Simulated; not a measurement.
CaCN2: do energies and stresses tell the same story?

The calculation used an electronic-structure code, DFT PBE, scalar-relativistic, plane waves, PAW.

Cutoff 420 eV; k points 9×9×9 on the computed 4-atom cell (Γ-centred); Gaussian smearing, width 0.02 eV; no spin polarisation.

Relaxed cell: R-3m, a = 3.718 Å, b = 3.718 Å, c = 14.855 Å, α = 90.00°, β = 90.00°, γ = 120.00°, 4 atoms in the primitive cell. Whether it is the stable form of this composition wasn't checked.

Energies at zero smearing and pressures from the stress tensor, at volumes with shape and atoms relaxed:
```
V (Å³/atom) E − E(first) (meV/atom) P (GPa)
     13.045                     0.00    10.68
     13.489                   -24.95     7.36
     13.934                   -41.38     4.52
     14.379                   -50.49     2.08
     14.823                   -53.34     0.00
     15.268                   -50.88    -1.79
     15.713                   -43.83    -3.31
     16.306                   -28.49    -4.99
```

Problem. Check P = −dE/dV between neighbouring volumes, and get the bulk modulus from the pressures alone.

Solution. With 1 eV/Å³ = 160.2 GPa:
```tsv
middle V (Å³/atom)	−ΔE/ΔV (GPa)	mean P (GPa)
13.267	8.990	9.017
13.712	5.917	5.937
14.156	3.284	3.300
14.601	1.026	1.043
15.046	-0.886	-0.896
15.491	-2.540	-2.551
16.009	-4.145	-4.148
```

The two differ by 0.03 GPa at most. The mean of two end pressures misses the average over a step by about ΔV² P″/12, up to 0.04 GPa here; with that taken off 0.04 GPa remains, from the finite cutoff, the mesh or the relaxation's tolerance. Around V = 14.823 Å³/atom, the two neighbours give B = −V ΔP/ΔV = 14.823 × 3.88 / 0.889 = 64.6 GPa, against B0 = 63.8 GPa from the Birch–Murnaghan fit of the energies.

Cost: 9 runs of about 6.7 core-minutes in all, on Arm Neoverse N1 (shared hosts).